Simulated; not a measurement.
# TiO2 (C2/m): a series of runs, part 2 of 2

## (5) Relaxation of cell and atoms, PBEsol, target pressure 2 GPa, at which the enthalpy is minimised

input.yaml

```yaml
crystal:
  lattice:
    - [6.1535771931, -1.8834685, 0.0]
    - [6.1535771931, 1.8834685, 0.0]
    - [-1.9283261078, 0.0, 6.3289668713]
  atoms:
    - { symbol: Ti, position: [0.900071, 0.900071, 0.289602] }
    - { symbol: Ti, position: [0.195286, 0.195286, 0.283762] }
    - { symbol: Ti, position: [0.099929, 0.099929, 0.710398] }
    - { symbol: Ti, position: [0.804714, 0.804714, 0.716238] }
    - { symbol: O, position: [0.361931, 0.361931, 0.293397] }
    - { symbol: O, position: [0.2634885, 0.2634885, 0.6525] }
    - { symbol: O, position: [0.8671885, 0.8671885, 0.995291] }
    - { symbol: O, position: [0.7365115, 0.7365115, 0.3475] }
    - { symbol: O, position: [0.9416475, 0.9416475, 0.630021] }
    - { symbol: O, position: [0.1328115, 0.1328115, 0.004709] }
    - { symbol: O, position: [0.638069, 0.638069, 0.706603] }
    - { symbol: O, position: [0.0583525, 0.0583525, 0.369979] }
hamiltonian:
  xc: pbesol
  pseudopotentials: { kind: paw }
kpoints:
  mp_grid: { grid: [6, 6, 3] }
scf:
  occupations: { method: fermi_dirac, width: 0.05 }
output:
  forces: true
  stress: true
  eigenvalues: true
relax:
  f_tol: 0.01
  max_steps: 40
  cell: { stress_tol: 0.05, p_target: 2.0 }
```

Potentials or basis: built-in PAW.

Command:

```bash
$ dft run input.yaml --threads 4 --pin off --max-ram 11264MiB --backend cpu --events-out ev --progress --plain --runs-dir out
```

Output:

```text
Warning: RAYON_NUM_THREADS=4 ignored (pool sized by the plan → 4); use --threads N
Engine: dft, aarch64-unknown-linux-gnu
Pseudopotentials: kind: paw
Pseudopotential: Ti, paw, valence charge 12, recommended cutoff 420 eV (normal), Ti.paw
Pseudopotential: O, paw, valence charge 6, recommended cutoff 420 eV (normal), O.paw
Functional definition: PBEsol
  exchange = pbesol_x
  correlation = pbesol_c
Crystal: 12 atoms, lattice volume = 146.706 Å³
Basis set: ecut = 420 eV, 2869 PW (Γ), exchange–correlation on 90×90×90 points (8 copies of the dense FFT grid, shifted against one another)
Bands: 60, of which v1, the nominal top of the filled ones, is band 48 counted from 1 (47 counted from 0)
Symmetry: 4 space group operations
Space group: C2/m (ITA 12), of the structure as read, at distance tolerance 5.3e-5 Å
[... 191 lines left out ...]
  k-point 2: bands = ["-49.1010", "-49.0857", "-48.9962", "-48.9893", "-25.6942", "-25.6412", "-25.6117", "-25.5170", "-25.5035", "-25.4929", "-25.4358", "-25.4101", "-25.3713", "-25.3551", "-25.3499", "-25.3332", "-10.7478", "-9.9938", "-9.6515", "-9.5209", "-9.4685", "-9.3268", "-9.0559", "-8.9678", "2.1869", "2.2703", "2.3800", "2.6022", "2.8323", "3.0003", "3.3096", "3.3523", "3.7162", "3.9252", "4.0532", "4.4981", "4.6873", "4.8960", "4.9971", "5.1171", "5.2714", "5.4399", "5.5246", "5.6325", "5.9485", "6.0089", "6.3323", "6.4406", "9.7040", "9.8655", "9.9445", "10.1358", "10.2221", "10.4277", "11.0690", "11.0788", "11.1929", "11.2653", "11.4458", "11.5128"]
  k-point 33: bands = ["-49.1000", "-49.0880", "-48.9979", "-48.9893", "-25.6598", "-25.5921", "-25.5481", "-25.5101", "-25.4971", "-25.4710", "-25.4539", "-25.4368", "-25.3934", "-25.3771", "-25.3582", "-25.3320", "-10.6216", "-10.2415", "-9.7361", "-9.6867", "-9.6178", "-9.3770", "-9.0778", "-9.0089", "2.3930", "2.4814", "2.5851", "2.6667", "2.8184", "3.0743", "3.1300", "3.4912", "4.0567", "4.1583", "4.4690", "4.5287", "4.8023", "4.8115", "5.1528", "5.2753", "5.3171", "5.3979", "5.5041", "5.5053", "5.6084", "6.1722", "6.1995", "6.4810", "9.6805", "9.7619", "10.0674", "10.1314", "10.2470", "10.3161", "11.0588", "11.2457", "11.3863", "11.4260", "11.9328", "11.9512"]
--- Relaxed structure (8 steps of the walk, 7 accepted, 2 SCFs on fresh bases) ---
  F+E_penalty+E_count = -14399.44140557 eV   max|allowed force component| = 1.004e-3 eV/Å   (the final SCF, on the basis selected at the relaxed cell)
  cell:  # Å, volume = 140.2957 Å³
    - [6.058573780497282, -1.8593353171404838, -0.0012798618643108113]
    - [6.058573780497282, 1.8593353171404838, -0.0012798618643108247]
    - [-1.8998715435655265, -2.2528735764987243e-17, 6.227506465303675]
  atoms:
    - { symbol: Ti, position: [0.8990301634042298, 0.8990301634042298, 0.29154318015633507] }
    - { symbol: Ti, position: [0.1950093871330411, 0.1950093871330411, 0.28389134090360785] }
    - { symbol: Ti, position: [0.10096983659577004, 0.10096983659577002, 0.7084568198436648] }
    - { symbol: Ti, position: [0.8049906128669587, 0.8049906128669587, 0.7161086590963921] }
    - { symbol: O, position: [0.3618791591922441, 0.3618791591922441, 0.294620000882516] }
    - { symbol: O, position: [0.2640349079975723, 0.2640349079975723, 0.6516373453485355] }
    - { symbol: O, position: [0.8670326009025636, 0.8670326009025636, 0.996629443441826] }
    - { symbol: O, position: [0.7359650920024274, 0.7359650920024274, 0.34836265465146454] }
    - { symbol: O, position: [0.9415679925831733, 0.9415679925831733, 0.6296910898315586] }
    - { symbol: O, position: [0.13296739909743635, 0.13296739909743635, 0.003370556558173952] }
    - { symbol: O, position: [0.6381208408077557, 0.6381208408077557, 0.7053799991174836] }
    - { symbol: O, position: [0.05843200741682656, 0.058432007416826554, 0.37030891016844125] }
```

Wall time 54 s (4 threads of Arm Neoverse V2, shared host); peak memory 0.67 GiB.

What came out:

| Property | Result |
| --- | --- |
| Free energy | -14399.4414 eV |
| Relaxed volume | 11.69 Å³/atom |
| Relaxed cell | a = 6.337 Å, b = 6.337 Å, c = 6.511 Å, α = 106.21°, β = 106.21°, γ = 34.12° |
| Space group after relaxing (to 0.05 Å) | C2/m (No. 12) |
| Energy change on relaxing (the enthalpy is what falls) | -8.4 meV/atom |
| Ionic steps | 9 |
| Pressure after relaxing | 2.0 GPa |
| Band gap on the k mesh | 2.88 eV, indirect (least direct gap 3.04 eV) |

Step by step:
```tsv
step	energy change (eV)	largest force (eV/Å)	volume (Å³)
1	0.0000	0.1533	146.71
2	-0.1251	0.0460	141.93
3	-0.1231	0.0470	140.39
4	-0.1240	0.0351	140.48
5	-0.1245	0.0082	140.51
6	-0.1243	0.0019	140.49
7	-0.1030	0.0019	140.49
8	-0.1016	0.0011	140.30
9	-0.1007	0.0011	140.30
```

Final structure:
```
Ti O
1.0
     6.05857   -1.85934   -0.00128
     6.05857    1.85934   -0.00128
    -1.89987    0.00000    6.22751
Ti O
4 8
Direct
  0.89903 0.89903 0.29154
  0.19501 0.19501 0.28389
  0.10097 0.10097 0.70846
  0.80499 0.80499 0.71611
  0.36188 0.36188 0.29462
  0.26403 0.26403 0.65164
  0.86703 0.86703 0.99663
  0.73597 0.73597 0.34836
  0.94157 0.94157 0.62969
  0.13297 0.13297 0.00337
  0.63812 0.63812 0.70538
  0.05843 0.05843 0.37031
```

Levels at points of the mesh, in eV from the valence-band top:
| k point | band 46 | band 47 | band 48 | band 49 | band 50 | band 51 |
| --- | --- | --- | --- | --- | --- | --- |
| (0.00, 0.00, 0.00) | -0.71 | -0.31 | -0.17 | 2.88 | 3.25 | 3.49 |
| (0.00, -0.50, 0.00) | -0.45 | -0.20 | -0.11 | 3.29 | 3.34 | 3.83 |
| (-0.50, -0.50, 0.00) | -0.59 | -0.37 | -0.10 | 3.04 | 3.08 | 3.60 |

Caveat: odd divisions of the mesh miss points on the zone boundary, where band edges often lie, so the gap on the mesh can be too wide; the plane-wave basis is chosen anew once the cell has moved, so the energies of steps on either side of that aren't comparable; the pressure holds a Pulay correction of +0.7 GPa for the finite cutoff; the PAW data sets come from PBE, with cores solved anew for the run's functional, which leaves a small shift of forces and pressure. A k mesh can miss the band edges.

## (6) Summary

```csv
level,U,cell,target pressure (GPa),hubbard projectors,double counting,gap on the mesh (eV),pressure (GPa)
PBEsol,-,relaxed to 10 GPa,10,-,-,2.99,10.0
PBEsol,-,relaxed to 20 GPa,20,-,-,3.16,20.0
LDA+U,Ti d U = 2 eV,relaxed,-,ortho-atomic (the default),fll (the default),3.07,0.0
PBEsol,-,relaxed to 2 GPa,2,-,-,2.88,2.0
```

Alike in all rows: task relaxation of cell and atoms; potentials or basis built-in PAW; no spin polarisation; k mesh 6 × 6 × 3; cutoff (eV) 420; smearing fermi-dirac 0.05 eV.

Caveats: odd divisions of the mesh miss points on the zone boundary, where band edges often lie, so the gap on the mesh can be too wide; the plane-wave basis is chosen anew once the cell has moved, so the energies of steps on either side of that aren't comparable; the PAW data sets come from PBE, with cores solved anew for the run's functional, which leaves a small shift of forces and pressure.

Total energies depend on the potentials used, so only differences within one code and one set of settings carry meaning.
